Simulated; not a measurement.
Zone-centre phonons of AlGaN2 at 7 GPa: input and output

Computed with DFT PBEsol, scalar-relativistic, plane waves, PAW.

Launched with:
```bash
dft run input.yaml --threads 1 --pin off --max-ram 3072MiB --backend cpu --events-out ev --progress --plain --runs-dir out
```

Input (bare energies are in eV):
```yaml
crystal:
  lattice:
    - [3.1082665306, 0.0, 0.0]
    - [0.0, 3.1082665306, 0.0]
    - [0.0, 0.0, 4.3721853253]
  atoms:
    - { symbol: Al, position: [0.5, 0.5, 0.5] }
    - { symbol: Ga, position: [0.0, 0.0, 0.0] }
    - { symbol: "N", position: [0.5, 0.0, 0.7395613803] }
    - { symbol: "N", position: [0.0, 0.5, 0.2604386197] }
basis:
  ecutwfc: 420
kpoints:
  mp_grid: { grid: [8, 8, 6] }
hamiltonian:
  xc: pbesol
scf:
  occupations: { method: fixed }
output:
  eigenvalues: true
phonons:
  method: dfpt
  dielectric: true
  rigid_motions: translations
  eigenvectors: true
```

Results section of the output:
```
--- Phonons (Γ-DFPT): 7 representative perturbations + reference, on 196 of 384 k-points (Σ response iterations 21) ---
  k mesh reduced under 1 symmetry operation, with k and −k counted as one. Each operation leaves every solved perturbation unchanged. A smaller set is not considered because the run solves the response ...
  ASR residual: 9.080e-5 → 0.000e0 eV/Å²; symmetrization residual: 1.423e-5 eV/Å²
  ASR residual per site (eV/Å²): 2.35e-5 3.34e-5 9.08e-5 9.08e-5
  Γ frequencies (cm⁻¹): 0.00 0.00 0.00 252.36 252.36 450.38 596.12 596.12 642.48 699.58 699.58 714.76
  ε∞ (high-frequency dielectric tensor):
        5.125032     0.000000    -0.000000
        0.000000     5.125032     0.000000
       -0.000000     0.000000     5.109197
  ε⁰ (static dielectric tensor: ions relaxed, cell fixed):
        8.979350     0.000000     0.000000
        0.000000     8.979350     0.000000
        0.000000     0.000000     9.050457
  ε⁰ − ε∞ (ionic part):
        3.854318     0.000000     0.000000
        0.000000     3.854318     0.000000
        0.000000     0.000000     3.941260
  softest optical mode at Γ: 252.36 cm⁻¹; the repairs (sum rule, projections) moved no ω² at Γ by more than (2.25 cm⁻¹)²
  Born effective charges Z* (e; rows j = field, columns β = displacement):
    site 0:
         2.51484    0.00000   -0.00000
         0.00000    2.51484    0.00000
        -0.00000    0.00000    2.69169
    site 1:
         2.61258    0.00000   -0.00000
         0.00000    2.61258    0.00000
         0.00000    0.00000    2.47755
    site 2:
        -2.68081    0.00000   -0.00000
         0.00000   -2.44661    0.00000
        -0.00000    0.00000   -2.58462
    site 3:
        -2.44661    0.00000    0.00000
         0.00000   -2.68081    0.00000
        -0.00000    0.00000   -2.58462
  Z* charge neutrality: 2.674e-3 e pre-enforcement
  solved inside a basis spanned on kpoints, on 10×10×8 k-points, its susceptibility summed on 12×12×8: ε∞ is read to err by 2.3e-2, Z* by 1.9e-2 e (field_mesh: kpoints solves on kpoints); Z* is corrected for ...
  optical modes at Γ without the LO–TO term, one row a degenerate level:
      ω (cm⁻¹) modes IR ((D/Å)²/amu)
        252.36      2             0.3387
        450.38      1             1.9207
        596.12      2            36.3903
        642.48      1            28.3114
        699.58      2            21.9965
        714.76      1             0.0000
  optical modes at Γ + LO–TO along q̂ = [1.0000, 0.0000, 0.0000]:
      ω (cm⁻¹) modes IR ((D/Å)²/amu)
        252.36      1             0.1694
        254.12      1             0.0483
        450.38      1             1.9207
        596.12      1            18.1952
        642.48      1            28.3114
        650.66      1             1.5956
        699.58      1            10.9983
        714.76      1             0.0000
        842.49      1            27.7189
  optical modes at Γ + LO–TO along q̂ = [0.0000, 1.0000, 0.0000]:
      ω (cm⁻¹) modes IR ((D/Å)²/amu)
        252.36      1             0.1694
        254.12      1             0.0483
        450.38      1             1.9207
        596.12      1            18.1952
        642.48      1            28.3114
        650.66      1             1.5956
        699.58      1            10.9983
        714.76      1             0.0000
        842.49      1            27.7189
  optical modes at Γ + LO–TO along q̂ = [0.0000, 0.0000, 1.0000]:
      ω (cm⁻¹) modes IR ((D/Å)²/amu)
        252.36      2             0.3387
        459.13      1             0.3300
        596.12      2            36.3903
        699.58      2            21.9965
        714.76      1             0.0000
        838.80      1            29.9021
```

The run took 87 s on 1 thread of Intel(R) Xeon(R) Platinum 8488C (Sapphire Rapids), on a shared host, peak memory 0.95 GiB.

Other phases may be more stable at this pressure. The run warned that the force constants aren't converged on this k mesh, so the frequencies and all that is formed from them are rough.